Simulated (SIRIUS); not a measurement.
# CuI (Marshite) (F-43m) in SIRIUS: further runs

Runs on CuI (Marshite). Level: PBEsol. Tasks: equation of state, band structure.

Everything below comes from runs of SIRIUS 7.12.0. Logs are shortened: lines on timing, memory, paths and dates and some standing lists are left out, and cuts for length are marked. The log counts tension as positive stress, the text compression.

## 1. The structure

Symmetry: F-43m, No. 216, cubic system. The conventional cell has a = 6.063 Å, b = 6.063 Å, c = 6.063 Å, α = 90.00°, β = 90.00°, γ = 90.00°. I (site symmetry -43m) is surrounded by 4 Cu at 2.63 Å. Cu (site symmetry -43m) is surrounded by 4 I at 2.63 Å.

## 2. Equation of state, PBEsol, 26.19 Å³/atom (volume scaled by 0.94)

sirius.json reads:

```json
{
  "control": {
    "processing_unit": "cpu",
    "std_evp_solver_name": "lapack",
    "gen_evp_solver_name": "lapack",
    "verbosity": 2,
    "print_forces": false,
    "ortho_rf": true,
    "use_second_variation": true,
    "rmt_max": 3.0,
    "num_bands_to_print": 24,
    "save_wf": true
  },
  "parameters": {
    "electronic_structure_method": "full_potential_lapwlo",
    "xc_functionals": ["XC_GGA_X_PBE_SOL", "XC_GGA_C_PBE_SOL"],
    "core_relativity": "dirac",
    "valence_relativity": "none",
    "num_fv_states": 31,
    "smearing": "gaussian",
    "smearing_width": 0.0018374661,
    "pw_cutoff": 20,
    "gk_cutoff": 3.79,
    "lmax_apw": 12,
    "lmax_rho": 8,
    "lmax_pot": 8,
    "num_mag_dims": 0,
    "auto_rmt": 0,
    "ngridk": [8, 8, 8],
    "shiftk": [0, 0, 0],
    "num_dft_iter": 80,
    "energy_tol": 1e-07,
    "density_tol": 1e-05,
    "use_symmetry": true
  },
  "settings": {"tol_ne": 1e-10},
  "iterative_solver": {"type": "exact"},
  "mixer": {"type": "anderson", "beta": 0.5, "max_history": 8},
  "unit_cell": {
    "lattice_vectors": [[0.0, 5.611759591, 5.611759591], [5.611759591, 0.0, 5.611759591], [5.611759591, 5.611759591, 0.0]],
    "atom_types": ["Cu", "I"],
    "atom_files": {"Cu": "Cu.json", "I": "I.json"},
    "atoms": {"Cu": [[4.4544229329, 4.4544229329, 4.4544229329]], "I": [[0.0, 0.0, 0.0]]},
    "atom_coordinate_units": "A"
  }
}
```

Cu.json reads:

```json
{
  "name": "copper",
  "symbol": "Cu",
  "number": 29,
  "mass": 63.546,
  "rmin": 1e-06,
  "rmt": 2.32,
  "nrmt": 800,
  "rinf": 15.61,
  "core": "1s2s2p",
  "valence": [
    {"basis": [{"enu": -0.02, "dme": 0, "n": 0, "auto": 0}, {"enu": -0.02, "dme": 1, "n": 0, "auto": 0}]},
    {"l": 0, "n": 1, "basis": [{"enu": 0.08, "dme": 0, "n": 0, "auto": 0}]},
    {"l": 1, "n": 2, "basis": [{"enu": 0.08, "dme": 0, "n": 0, "auto": 0}]},
    {"l": 2, "n": 3, "basis": [{"enu": 0.08, "dme": 0, "n": 0, "auto": 0}]},
    {"l": 3, "n": 4, "basis": [{"enu": 0.08, "dme": 0, "n": 0, "auto": 0}]}
  ],
  "lo": [
    {"l": 0, "basis": [{"enu": 0.08, "dme": 0, "n": 0, "auto": 0}, {"enu": 0.08, "dme": 1, "n": 0, "auto": 0}]},
    {
      "l": 0,
      "basis": [{"enu": -3.9259, "dme": 0, "n": 3, "auto": 1}, {"enu": -3.9259, "dme": 1, "n": 3, "auto": 1}]
    },
    {
      "l": 0,
      "basis": [{"enu": -3.9259, "dme": 1, "n": 3, "auto": 1}, {"enu": 0.08, "dme": 0, "n": 0, "auto": 0}]
    },
    {"l": 0, "basis": [{"enu": 0.08, "dme": 0, "n": 0, "auto": 0}, {"enu": 3.0527, "dme": 0, "n": 0, "auto": 0}]},
    {"l": 1, "basis": [{"enu": 0.08, "dme": 0, "n": 0, "auto": 0}, {"enu": 0.08, "dme": 1, "n": 0, "auto": 0}]},
    {
      "l": 1,
      "basis": [{"enu": -2.3853, "dme": 0, "n": 3, "auto": 1}, {"enu": -2.3853, "dme": 1, "n": 3, "auto": 1}]
    },
    {
      "l": 1,
      "basis": [{"enu": -2.3853, "dme": 1, "n": 3, "auto": 1}, {"enu": 0.08, "dme": 0, "n": 0, "auto": 0}]
    },
    {"l": 1, "basis": [{"enu": 0.08, "dme": 0, "n": 0, "auto": 0}, {"enu": 3.4985, "dme": 0, "n": 0, "auto": 0}]},
    {"l": 2, "basis": [{"enu": 0.08, "dme": 0, "n": 0, "auto": 0}, {"enu": 0.08, "dme": 1, "n": 0, "auto": 0}]},
    {"l": 2, "basis": [{"enu": 0.08, "dme": 1, "n": 0, "auto": 0}, {"enu": 0.08, "dme": 2, "n": 0, "auto": 0}]},
    {"l": 2, "basis": [{"enu": 0.08, "dme": 0, "n": 0, "auto": 0}, {"enu": 2.9783, "dme": 0, "n": 0, "auto": 0}]},
    {"l": 3, "basis": [{"enu": 0.08, "dme": 0, "n": 0, "auto": 0}, {"enu": 0.08, "dme": 1, "n": 0, "auto": 0}]},
    {"l": 3, "basis": [{"enu": 0.08, "dme": 0, "n": 0, "auto": 0}, {"enu": 3.3128, "dme": 0, "n": 0, "auto": 0}]}
  ],
  "free_atom": [... radial grid and density of the free atom, the start of the SCF ...]
}
```

I.json reads:

```json
{
  "name": "iodine",
  "symbol": "I",
  "number": 53,
  "mass": 126.90447,
  "rmin": 1e-06,
  "rmt": 2.46,
  "nrmt": 800,
  "rinf": 13.27,
  "core": "1s2s2p3s3p3d",
  "valence": [
    {"basis": [{"enu": -0.02, "dme": 0, "n": 0, "auto": 0}, {"enu": -0.02, "dme": 1, "n": 0, "auto": 0}]},
    {"l": 0, "n": 1, "basis": [{"enu": -0.0605, "dme": 0, "n": 0, "auto": 0}]},
    {"l": 1, "n": 2, "basis": [{"enu": 0.08, "dme": 0, "n": 0, "auto": 0}]},
    {"l": 2, "n": 3, "basis": [{"enu": 0.08, "dme": 0, "n": 0, "auto": 0}]},
    {"l": 3, "n": 4, "basis": [{"enu": 0.08, "dme": 0, "n": 0, "auto": 0}]}
  ],
  "lo": [
    {
      "l": 0,
      "basis": [{"enu": -0.0605, "dme": 0, "n": 0, "auto": 0}, {"enu": -0.0605, "dme": 1, "n": 0, "auto": 0}]
    },
    {
      "l": 0,
      "basis": [{"enu": -0.0605, "dme": 1, "n": 0, "auto": 0}, {"enu": -0.0605, "dme": 2, "n": 0, "auto": 0}]
    },
    {
      "l": 0,
      "basis": [{"enu": -6.2548, "dme": 0, "n": 4, "auto": 1}, {"enu": -6.2548, "dme": 1, "n": 4, "auto": 1}]
    },
    {
      "l": 0,
      "basis": [{"enu": -0.0605, "dme": 0, "n": 0, "auto": 0}, {"enu": 1.9225, "dme": 0, "n": 0, "auto": 0}]
    },
    {"l": 1, "basis": [{"enu": 0.08, "dme": 0, "n": 0, "auto": 0}, {"enu": 0.08, "dme": 1, "n": 0, "auto": 0}]},
    {
      "l": 1,
      "basis": [{"enu": -4.3267, "dme": 0, "n": 4, "auto": 1}, {"enu": -4.3267, "dme": 1, "n": 4, "auto": 1}]
    },
    {
      "l": 1,
      "basis": [{"enu": -4.3267, "dme": 1, "n": 4, "auto": 1}, {"enu": 0.08, "dme": 0, "n": 0, "auto": 0}]
    },
    {"l": 1, "basis": [{"enu": 0.08, "dme": 0, "n": 0, "auto": 0}, {"enu": 3.1205, "dme": 0, "n": 0, "auto": 0}]},
    {"l": 2, "basis": [{"enu": 0.08, "dme": 0, "n": 0, "auto": 0}, {"enu": 0.08, "dme": 1, "n": 0, "auto": 0}]},
    {
      "l": 2,
      "basis": [{"enu": -1.5062, "dme": 0, "n": 4, "auto": 1}, {"enu": -1.5062, "dme": 1, "n": 4, "auto": 1}]
    },
    {
      "l": 2,
      "basis": [{"enu": -1.5062, "dme": 1, "n": 4, "auto": 1}, {"enu": 0.08, "dme": 0, "n": 0, "auto": 0}]
    },
    {"l": 2, "basis": [{"enu": 0.08, "dme": 0, "n": 0, "auto": 0}, {"enu": 3.5171, "dme": 0, "n": 0, "auto": 0}]},
    {"l": 3, "basis": [{"enu": 0.08, "dme": 0, "n": 0, "auto": 0}, {"enu": 0.08, "dme": 1, "n": 0, "auto": 0}]},
    {"l": 3, "basis": [{"enu": 0.08, "dme": 0, "n": 0, "auto": 0}, {"enu": 2.9553, "dme": 0, "n": 0, "auto": 0}]}
  ],
  "free_atom": [... radial grid and density of the free atom, the start of the SCF ...]
}
```

sirius_start.json reads:

```json
{
  "control": {
    "processing_unit": "cpu",
    "std_evp_solver_name": "lapack",
    "gen_evp_solver_name": "lapack",
    "verbosity": 1,
    "print_forces": false,
    "ortho_rf": true,
    "use_second_variation": true,
    "rmt_max": 3.0,
    "num_bands_to_print": 24,
    "save_wf": false
  },
  "parameters": {
    "electronic_structure_method": "full_potential_lapwlo",
    "xc_functionals": ["XC_LDA_X", "XC_LDA_C_PW"],
    "core_relativity": "dirac",
    "valence_relativity": "none",
    "num_fv_states": 31,
    "smearing": "fermi_dirac",
    "smearing_width": 0.0055123983,
    "pw_cutoff": 20,
    "gk_cutoff": 3.03,
    "lmax_apw": 12,
    "lmax_rho": 8,
    "lmax_pot": 8,
    "num_mag_dims": 0,
    "auto_rmt": 0,
    "ngridk": [3, 3, 3],
    "shiftk": [0, 0, 0],
    "num_dft_iter": 30,
    "energy_tol": 0.01,
    "density_tol": 0.05,
    "use_symmetry": true
  },
  "settings": {"tol_ne": 1e-10},
  "iterative_solver": {"type": "exact"},
  "mixer": {"type": "anderson", "beta": 0.5, "max_history": 8},
  "unit_cell": {
    "lattice_vectors": [[0.0, 5.611759591, 5.611759591], [5.611759591, 0.0, 5.611759591], [5.611759591, 5.611759591, 0.0]],
    "atom_types": ["Cu", "I"],
    "atom_files": {"Cu": "Cu.json", "I": "I.json"},
    "atoms": {"Cu": [[4.4544229329, 4.4544229329, 4.4544229329]], "I": [[0.0, 0.0, 0.0]]},
    "atom_coordinate_units": "A"
  }
}
```

Potentials or basis: all-electron FP-LAPW (no relativity for the valence), apw+lo standard.

The run is started by

```console
$ OMP_NUM_THREADS=1 sirius.scf --input=sirius_start.json --output=start.json
$ OMP_NUM_THREADS=1 sirius.scf --input=sirius.json --output=output.json --task=1
```

The program printed:

```text
[info] SIRIUS version : 7.12.0
[info] number of MPI ranks           : 1
[info] MPI grid                      : 1 1
[info] maximum number of OMP threads : 1
[fft] FFT context for density and potential
[fft] =====================================
[fft]   plane wave cutoff                     : 20
[fft]   grid size                             : 54 54 54   total : 157464
[fft]   grid limits                           : -26 27   -26 27   -26 27
[fft]   number of G-vectors within the cutoff : 47831
[fft]   number of G-shells                    : 1252
[fft] FFT context for coarse grid
[fft] =====================================
[fft]   plane wave cutoff                     : 7.58
[fft]   grid size                             : 24 24 24   total : 13824
[fft]   grid limits                           : -11 12   -11 12   -11 12
[fft]   number of G-vectors within the cutoff : 2637
[fft]   number of G-shells                    : 96
[unit cell] lattice vectors
[unit cell]   a1 :       0.0000000000      5.6117595910      5.6117595910
[unit cell]   a2 :       5.6117595910      0.0000000000      5.6117595910
[unit cell]   a3 :       5.6117595910      5.6117595910      0.0000000000
[unit cell] reciprocal lattice vectors
[unit cell]   b1 :      -0.5598231005      0.5598231005      0.5598231005
[unit cell]   b2 :       0.5598231005     -0.5598231005      0.5598231005
[unit cell]   b3 :       0.5598231005      0.5598231005     -0.5598231005
[unit cell] unit cell volume :       353.44933437 [a.u.^3]
[unit cell] 1/sqrt(omega)    :         0.05319079
[unit cell] MT volume        :       114.66437870 (32.44%)
[unit cell] IT volume        :       238.78495567 (67.56%)
[unit cell] number of atom types : 2
[unit cell] type id : 0 symbol : Cu mt_radius :   2.320000 num_atoms : 1
[unit cell] type id : 1 symbol :  I mt_radius :   2.460000 num_atoms : 1
[unit cell] total number of atoms : 2
[unit cell] number of symmetry classes : 2
[unit cell] atom id  type id  class id             position                      vector_field
[... 378 lines left out ...]
[diagonalize] ...
[diagonalize] ik:   24   -5.766539   -4.214626   -4.214625   -4.214625   -3.779830   -2.319715   -2.319714   -2.319713   -1.592555   -1.592525   -1.592517   -1.592295   -1.592277   -0.281459   -0.036439    0.009350    0.020323    0.080557    0.085331    0.093625    0.102589    0.114413    0.293181    0.307344
[diagonalize] ik:   25   -5.766539   -4.214625   -4.214625   -4.214625   -3.779830   -2.319714   -2.319713   -2.319713   -1.592545   -1.592525   -1.592514   -1.592289   -1.592276   -0.276970   -0.034838   -0.005488    0.019866    0.079776    0.083953    0.089434    0.098752    0.111701    0.303001    0.342644
[diagonalize] ik:   26   -5.766539   -4.214625   -4.214625   -4.214625   -3.779830   -2.319714   -2.319714   -2.319712   -1.592537   -1.592530   -1.592521   -1.592288   -1.592277   -0.278666   -0.030160   -0.010626    0.021314    0.080123    0.082932    0.094168    0.096700    0.117585    0.314782    0.356442
[diagonalize] ik:   27   -5.766539   -4.214625   -4.214625   -4.214625   -3.779830   -2.319715   -2.319714   -2.319713   -1.592556   -1.592517   -1.592512   -1.592295   -1.592275   -0.275335   -0.042972    0.006964    0.018725    0.082111    0.083105    0.087503    0.097304    0.105884    0.287702    0.297219
[diagonalize] ik:   28   -5.766539   -4.214625   -4.214625   -4.214625   -3.779830   -2.319715   -2.319714   -2.319713   -1.592541   -1.592534   -1.592513   -1.592294   -1.592274   -0.275199   -0.029430   -0.012512    0.016878    0.081220    0.081362    0.087561    0.095532    0.109292    0.333405    0.346784
[generate_core_charge_density] atom class : 0
[generate_core_charge_density]   n,l,k : 1 0 1  energy :        -324.73257909
[generate_core_charge_density]   n,l,k : 2 0 1  energy :         -38.79064865
[generate_core_charge_density]   n,l,k : 2 1 1  energy :         -33.97029041
[generate_core_charge_density]   n,l,k : 2 1 2  energy :         -33.21762260
[generate_core_charge_density] atom class : 1
[generate_core_charge_density]   n,l,k : 1 0 1  energy :       -1210.85112826
[generate_core_charge_density]   n,l,k : 2 0 1  energy :        -187.05351115
[generate_core_charge_density]   n,l,k : 2 1 1  energy :        -175.53752411
[generate_core_charge_density]   n,l,k : 2 1 2  energy :        -164.56274326
[generate_core_charge_density]   n,l,k : 3 0 1  energy :         -37.72284034
[generate_core_charge_density]   n,l,k : 3 1 1  energy :         -32.95823836
[... 26 lines left out ...]
[find] valence_eval_sum               :     -73.65330230
[find] core_eval_sum                  :   -5220.00248029
[find] kinetic energy                 :    9208.91024991
[find] enuc                           :  -10638.46896606
[find] <rho|V^{XC}>                   :    -321.32335888
[find] <rho|E^{XC}>                   :    -244.56495656
[find] <mag|B^{XC}>                   :       0.00000000
[find] <rho|V^{H}>                    :  -14181.24267363
[find] smearing (-TS)                 :      -0.00000000
[find] SCF correction                 :      -0.00001964
[find] Total energy                   :   -8764.74502916 (Ha),  -17529.49005831 (Ry)
[find] Free energy (E-TS)             :   -8764.74502916 (Ha),  -17529.49005831 (Ry)
[find] band gap (eV)                  :       2.23423393
[find] Efermi                         :       0.22224460
[find] iteration : 7, RMS (target) : 4.4479e-06 (1.0000e-05) , energy difference (target) : -6.4138e-09 (1.0000e-07)
[find] converged after 8 SCF iterations!
[find] Charges and magnetic moments
[find] --------------------------------------------------------------------------------
[find] atom      charge    core leakage
[find] --------------------------------------------------------------------------------
[find]    0   28.076475    1.255633e-14
[find]    1   50.428592    6.015876e-12
[find] total core leakage    : 6.02843191e-12
[find] interstitial charge   : 3.494931
[find] total charge          : 81.999998
[find] Energy
[find] --------------------------------------------------------------------------------
[find] valence_eval_sum               :     -73.65330230
[find] core_eval_sum                  :   -5220.00248029
[find] kinetic energy                 :    9208.91024991
[find] enuc                           :  -10638.46896606
[find] <rho|V^{XC}>                   :    -321.32335888
[find] <rho|E^{XC}>                   :    -244.56495656
[find] <mag|B^{XC}>                   :       0.00000000
[find] <rho|V^{H}>                    :  -14181.24267363
[find] smearing (-TS)                 :      -0.00000000
[find] SCF correction                 :      -0.00001964
[find] Total energy                   :   -8764.74502916 (Ha),  -17529.49005831 (Ry)
[find] Free energy (E-TS)             :   -8764.74502916 (Ha),  -17529.49005831 (Ry)
[find] band gap (eV)                  :       2.23423393
[find] Efermi                         :       0.22224460
```

Wall time 95 s (1 thread of Arm Neoverse V1, shared host); peak memory 0.58 GiB.

Results:

| Item | Value |
| --- | --- |
| Free energy | -238500.8623 eV |
| Band gap on the k mesh | 2.23 eV, direct |
| All electrons inside the program's atomic spheres | I 50.43; Cu 28.08 (radii Cu 2.32, I 2.46 bohr) |

Caveat: relativity is left out for the valence states, which matters for the heavier elements; spin-orbit coupling is left out, which moves the levels of the heavy elements.

[end of part 1 of 5]
